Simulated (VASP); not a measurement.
Input of a VASP 6.6.1 run:

Contents of INCAR:

```
ALGO = Normal
EDIFF = 1E-7
ENCUT = 520
GGA = PS
ISIF = 2
ISMEAR = -1
LASPH = T
LCHARG = F
LREAL = F
LWAVE = F
NBANDS = 20
NELM = 80
PREC = Accurate
SIGMA = 0.05
```

KPOINTS

```
k-points
0
Gamma
  10 10 6
```

The input POSCAR:

```
TiW
1.0
    1.5937252200     -2.2546343387      0.0000000000
    1.5937252200      2.2546343387      0.0000000000
    0.0000000000      0.0000000000      4.4681168022
W Ti
1 1
Direct
    0.5000000000      0.5000000000      0.5000000000
    0.0000000000      0.0000000000      0.0000000000
```

Potentials or basis: VASP PAW PBE potentials, release 64 (W_sv, Ti_sv).

Command:

```sh
$ cat potpaw_PBE.64/W_sv/POTCAR potpaw_PBE.64/Ti_sv/POTCAR > POTCAR
$ mpirun -np 1 vasp_std > vasp.out
```

**Question.** Estimate the pressure.

**Answer.** -5.1 GPa.

**Question.** Estimate the band gap on the k mesh.

**Answer.** None (metal or under the smearing width).

Stress tensor (GPa, compression positive):
```
-5.25  0.00  0.00
 0.00 -4.72  0.00
 0.00  0.00 -5.45
```

Caveat: the PAW data sets were made with another functional, which shifts forces and pressure a little. Spin-orbit coupling is left out, which matters for the levels of W.

The PBEsol single point behind this (2 atoms in its input) took 32 s on one MPI rank of Intel Xeon 6975P-C (Granite Rapids). The host was shared with other jobs.
